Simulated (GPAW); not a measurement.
**HfS2: band structure with LDA+U**

**Experimental background.**

“Stress-Tuned Optical Transitions in Layered 1T-MX2 (M= Hf, Zr, Sn; X= S, Se) Crystals”, 2022, arxiv:2210.12074 quotes, for a bulk crystal of HfS2: band gap 1.96 eV (indirect).

Crystal: HfS2.

```xyz
3
Lattice="3.6397 0.0000 0.0000 -1.8198 3.1520 0.0000 0.0000 0.0000 6.0556" Properties=species:S:1:pos:R:3 pbc="T T T"
Hf    0.0000    0.0000    0.0000
S     0.0000    2.1014    1.4294
S     1.8198    1.0507    4.6262
```

The cell is a database's computed one.

```json
{
 "Program": "GPAW 26.7.0",
 "Task": "band structure",
 "Functional": "LDA",
 "Potentials or basis": "the program's PAW data sets (release 1.2.1) made for this functional",
 "Cutoff": "600 eV",
 "Basis": "pw",
 "k mesh": "6 × 6 × 3",
 "Occupations": "fermi-dirac, width 0.05 eV",
 "Spin": "no spin polarisation",
 "Hubbard terms": "Hf d U = 5.3 eV",
 "Maxiter": "150",
 "Band path": "GMKGALHA,LM,KH",
 "Band points": "100"
}
```

```yaml
Pressure: 2.7 GPa
Largest_force: 0.459 eV/Å
Band_gap_on_the_k_mesh: 1.99 eV, indirect (least direct gap 2.76 eV)
Band_gap_along_the_path: 1.94 eV, indirect (least direct gap 2.83 eV)
```

Forces in eV/Å, atoms in the order of the input:
```
Hf   0.000  0.000  0.000
S    0.000  0.000  0.459
S    0.000  0.000 -0.459
```

Stress tensor (GPa, compression positive):
```
3.13 0.00 0.00
0.00 3.13 0.00
0.00 0.00 1.96
```

Levels at the corners of the path, in eV from the valence-band top:
| point | band 10 | band 11 | band 12 | band 13 | band 14 | band 15 |
| --- | --- | --- | --- | --- | --- | --- |
| Γ | -0.08 | -0.08 | -0.08 | 3.18 | 3.18 | 3.70 |
| M | -2.21 | -1.83 | -1.35 | 1.98 | 4.95 | 5.46 |
| K | -1.98 | -1.98 | -1.75 | 3.57 | 4.71 | 4.71 |
| Γ | -0.08 | -0.08 | -0.08 | 3.18 | 3.18 | 3.70 |
| A | -1.70 | -0.17 | -0.17 | 3.14 | 3.14 | 3.76 |
| L | -2.13 | -1.18 | -0.95 | 1.94 | 5.11 | 5.32 |
| H | -2.16 | -1.67 | -1.67 | 3.98 | 4.45 | 4.45 |
| A | -1.70 | -0.17 | -0.17 | 3.14 | 3.14 | 3.76 |
| L | -2.13 | -1.18 | -0.95 | 1.94 | 5.11 | 5.32 |
| M | -2.21 | -1.83 | -1.35 | 1.98 | 4.95 | 5.46 |
| K | -1.98 | -1.98 | -1.75 | 3.57 | 4.71 | 4.71 |
| H | -2.16 | -1.67 | -1.67 | 3.98 | 4.45 | 4.45 |

Wall time 91 s on 1 thread of Arm Neoverse V2, with other jobs on the host, peak memory 0.39 GiB.

Against the measured gap of HfS2, 1.96 eV (indirect; quoted in “Stress-Tuned Optical Transitions in Layered 1T-MX2 (M= Hf, Zr, Sn; X= S, Se) Crystals”, 2022, arxiv:2210.12074), the calculated 1.94 eV is off by -0.02 eV. Spin-orbit coupling on Hf is left out. The value is that of LDA+U, without temperature or zero-point motion. The cell is a database's relaxed one, not the measured one, which moves gaps too.

Caveat: spin-orbit coupling is left out, which moves the levels of the heavy elements.
